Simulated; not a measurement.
**ScS: LAPW beside PAW**

Aim: solve ScS at one geometry with all-electron LAPW, PAW with frozen cores and datasets made for this crystal, and see where they agree.

Program: an electronic-structure code. Level of theory: DFT LDA, scalar-relativistic. These are calculated values, not measurements.

### Step 1. Starting point

Symmetry: Fm-3m, No. 225, cubic system. The conventional cell has a = 5.166 Å, b = 5.166 Å, c = 5.166 Å, α = 90.00°, β = 90.00°, γ = 90.00°. Around Sc (site symmetry m-3m) lie 6 S at 2.58 Å. S (site symmetry m-3m) is surrounded by 6 Sc at 2.58 Å.

Coordinates:

```cif
data_structure
_symmetry_space_group_name_H-M 'Fm-3m'
_symmetry_Int_Tables_number 225
_cell_length_a 5.1660
_cell_length_b 5.1660
_cell_length_c 5.1660
_cell_angle_alpha 90.000
_cell_angle_beta 90.000
_cell_angle_gamma 90.000
_cell_volume 137.87
loop_
_atom_site_label
_atom_site_type_symbol
_atom_site_symmetry_multiplicity
_atom_site_Wyckoff_symbol
_atom_site_fract_x
_atom_site_fract_y
_atom_site_fract_z
_atom_site_occupancy
Sc1 Sc 4 b 0.50000 0.00000 0.00000 1
S1 S 4 a 0.00000 0.00000 0.00000 1
```

The file gives the conventional cell by its symmetry; the runs use the cell typed in the input.

The cell is a deposited one (Crystallography Open Database entry 1539525); the temperature and pressure of the measurement aren't taken into account, and nothing was relaxed.

Atoms are numbered in the order of the input: Sc1, S2.

### Step 2. All-electron LAPW

Contents of input.yaml:

```yaml
crystal:
  lattice:
    - [0.0, 2.583, 2.583]
    - [2.583, 0.0, 2.583]
    - [2.583, 2.583, 0.0]
  atoms:
    - { symbol: Sc, position: [0.5, 0.5, 0.5] }
    - { symbol: S, position: [0.0, 0.0, 0.0] }
kpoints:
  mp_grid: { grid: [10, 10, 10] }
  band_path:
    path:
      - [0.0, 0.0, 0.0]
      - [0.5, 0.0, 0.5]
      - [0.625, 0.25, 0.625]
      - [0.375, 0.375, 0.75]
      - [0.0, 0.0, 0.0]
      - [0.5, 0.5, 0.5]
      - [0.5, 0.25, 0.75]
      - [0.5, 0.0, 0.5]
    npoints: 14
scf:
  occupations: { method: fermi_dirac, width: 0.02 }
hamiltonian:
  xc: lda
  pseudopotentials: { kind: all_electron, lapw: { basis_error: 0.00025 } }
output:
  forces: true
  stress: true
  eigenvalues: true
  fatbands: true
  populations: true
  dos: { projected: true, de: 0.2, e_range: [-14, 8] }
```

Started as:

```sh
$ dft run input.yaml --threads 1 --pin off --max-ram 3072MiB --backend cpu --events-out ev --progress --plain --runs-dir out
```

### Step 3. PAW with frozen cores

Changes to input.yaml since step 2:

```diff
@@ -25,3 +25,3 @@
   xc: lda
-  pseudopotentials: { kind: all_electron, lapw: { basis_error: 0.00025 } }
+  pseudopotentials: { kind: paw }
 output:
@@ -30,4 +30,9 @@
   eigenvalues: true
-  fatbands: true
+  efg: { contact_densities: true }
   populations: true
+  bader: true
   dos: { projected: true, de: 0.2, e_range: [-14, 8] }
+  write_density: true
+  write_potential: true
+  elf: true
+  volumetric_format: npy
```

### Step 4. Datasets made for this crystal

Changes to input.yaml since step 3:

```diff
@@ -20,3 +20,3 @@
       - [0.5, 0.0, 0.5]
-    npoints: 14
+    npoints: 8
 scf:
@@ -25,3 +25,3 @@
   xc: lda
-  pseudopotentials: { kind: paw }
+  pseudopotentials: { kind: all_electron, datasets: crystal }
 output:
@@ -31,8 +31 @@
   efg: { contact_densities: true }
-  populations: true
-  bader: true
-  dos: { projected: true, de: 0.2, e_range: [-14, 8] }
-  write_density: true
-  write_potential: true
-  elf: true
-  volumetric_format: npy
```

(Steps that only read results are left out.)

**Question.** What will these runs give? Wanted: pressure; gap; Bader charges; highest ELF.

**Answer**, as computed:

| quantity | value |
| --- | --- |
| pressure | LAPW -4.33, PAW -4.35, crystal datasets -4.34 GPa |
| gap (LAPW) | none |
| Bader charges (PAW) | Sc1 +1.49, S2 -1.49 e |
| highest ELF (PAW) | 0.85, 0.84 Å from S |

In words: The pressure of -4.3 GPa pushes the cell to shrink, with the atoms held in place. The count of 25 electrons in bands leaves a band partly filled, so there is no gap. Sc 3d carries the largest share, 90 %, of the projected states within 0.3 eV of the Fermi level. The projection holds only the free atom's occupied shells (Sc 4s, Sc 3d, S 3s, S 3p in this range). PAW lies -0.02 GPa from LAPW in pressure. The price, with the outputs that each input asks for: 19 s for LAPW against 11 s for PAW, about 1.7 to one.

Run times: 3 timed runs behind this (inputs of 2 atoms) took 7.8 to 19 s of wall time each, on one thread of Arm Neoverse V2. The hosts were shared with other jobs. The program was a development build.
